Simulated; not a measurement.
TiSi:

```
Ti Si
1.0
     3.79895    0.00000    0.00000
     0.00000    1.80670    2.13948
     0.00000   -1.80670    2.13948
Ti Si
1 1
Direct
  0.00000 0.04484 0.04484
  0.50000 0.55666 0.55666
```

The cell comes from a database or a generator and needn't be the stable form of this composition.

```yaml
Program: an electronic-structure code
Task: single point
Functional: PBE
Potentials_or_basis: all-electron LAPW, scalar-relativistic
Cutoff: 238 eV (chosen from the basis error)
Basis_error_allowed: 0.001 eV/atom
k_mesh: 7 × 10 × 10
Occupations: fermi-dirac, width 0.05 eV
Spin: no spin polarisation
```

On this cell: pressure -0.1 GPa; largest force 0.045 eV/Å; band gap on the k mesh none (metal or under the smearing width).

The same run follows on a disturbed copy (atoms moved at random, drawn with an rms of 0.05 Å):

```
CELL_PARAMETERS angstrom
3.79895 0.00000 0.00000
0.00000 1.80670 2.13948
0.00000 -1.80670 2.13948
ATOMIC_POSITIONS crystal
Ti 0.00184 0.04529 0.05944
Si 0.50296 0.55585 0.56563
```

What does the disturbed cell give?

The energy (extrapolated to zero smearing) moves by -0.1 meV/atom; pressure -0.2 GPa; largest force 0.069 eV/Å; band gap on the k mesh none (metal or under the smearing width).

Forces on the atoms (eV/Å):
```
Ti   0.036  0.050  0.031
Si  -0.036 -0.050 -0.031
```

Stress tensor (GPa, compression positive):
```
 0.51  0.01  0.01
 0.01  0.21  0.00
 0.01  0.00 -1.20
```

Cost: of two timed runs behind this (PBE single point; inputs of 2 atoms), the shorter needed 38 s of wall time and the longer 1.9 min, on one thread of Intel Xeon at 2.5 GHz (Skylake/Cascade Lake). Launch command: `dft run input.yaml --threads 1 --pin off --max-ram 3072MiB --backend cpu --events-out ev --progress --plain --runs-dir out`. The hosts were shared with other jobs. The program was a development build.
